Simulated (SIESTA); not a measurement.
A run of SIESTA 5.4.2 is set up as follows.

The input TiAg.fdf:

```
SystemName                      TiAg
SystemLabel                     TiAg
NumberOfSpecies                 2
NumberOfAtoms                   6
%block ChemicalSpeciesLabel
  1  22 Ti
  2  47 Ag
%endblock ChemicalSpeciesLabel

LatticeConstant                 1.0 Ang
%block LatticeVectors
     2.9020000000     0.0000000000     0.0000000000
     0.0000000000     2.9020000000     0.0000000000
     0.0000000000     0.0000000000    25.1925000000
%endblock LatticeVectors
AtomicCoordinatesFormat         Ang
%block AtomicCoordinatesAndAtomicSpecies
     1.4510000000     1.4510000000     7.5000087900  1
     0.0000000000     0.0000000000     9.5385103125  2
     1.4510000000     1.4510000000    11.5770118350  1
     0.0000000000     0.0000000000    13.6277317200  2
     1.4510000000     1.4510000000    15.6549721950  1
     0.0000000000     0.0000000000    17.6961441225  2
%endblock AtomicCoordinatesAndAtomicSpecies

%block kgrid.MonkhorstPack
    7   0   0  0.0
    0   7   0  0.0
    0   0   1  0.0
%endblock kgrid.MonkhorstPack
XC.Functional                   GGA
XC.Authors                      PBE
PAO.BasisSize                   DZP
PAO.EnergyShift                 0.003 Ry
Mesh.Cutoff                     800 Ry
OccupationFunction              FD
ElectronicTemperature           0.05 eV
Slab.DipoleCorrection           vacuum
MaxSCFIterations                120
SCF.MustConverge                false
SCF.Mixer.Method                Pulay
SCF.Mixer.Weight                0.25
SCF.Mixer.History               8
SCF.DM.Tolerance                5.0e-05
SCF.H.Tolerance                 1.0e-03 eV
WriteForces                     true
Charge.Mulliken                 end
Charge.Hirshfeld                end
Charge.Voronoi                  end
SaveRho                         true
SaveElectrostaticPotential      true
SaveTotalPotential              true
SaveDeltaRho                    true
%block PAO.Basis
  Ti 5
  n=3 0 2
    3.144 0.000
  n=4 0 2
    8.756 0.000
  n=3 1 2
    3.568 0.000
  n=4 1 1
    8.756
  n=3 2 2
    6.267 0.000
  Ag 5
  n=4 0 2
    2.721 0.000
  n=5 0 2
    7.985 0.000
  n=4 1 2
    3.101 0.000
  n=5 1 1
    7.985
  n=4 2 2
    5.129 0.000
%endblock PAO.Basis
```

Potentials or basis: PseudoDojo 0.4 standard (PBE files), DZP (energy shift 0.003 Ry; two zetas on semicore shells).

Run with:

```console
$ siesta < TiAg.fdf > TiAg.out 2>&1
```

Q: Predict the Hirshfeld charges.

A: Ti -0.08, -0.17, -0.18; Ag +0.17, +0.09 e.

Q: What does it give for the Voronoi charges?

A: Ti -0.06, -0.11, -0.12; Ag +0.11, +0.06 e.

Q: What does it give for the work function?

A: 3.79 eV.

Q: Estimate the band gap on the k mesh.

A: None (metal or under the smearing width).

Stress tensor (GPa, compression positive):
```
-1.75  0.00  0.00
 0.00 -1.75  0.00
 0.00  0.00  0.19
```

Caveat: short orbitals over semicore shells can move pressures by several GPa; the basis of atomic orbitals isn't converged, which shifts pressures, moduli and gaps.

Run time: the SIESTA run behind this (6 atoms in its input) needed 3.2 min of wall time on one thread of Arm Neoverse V2. The host was shared with other jobs.
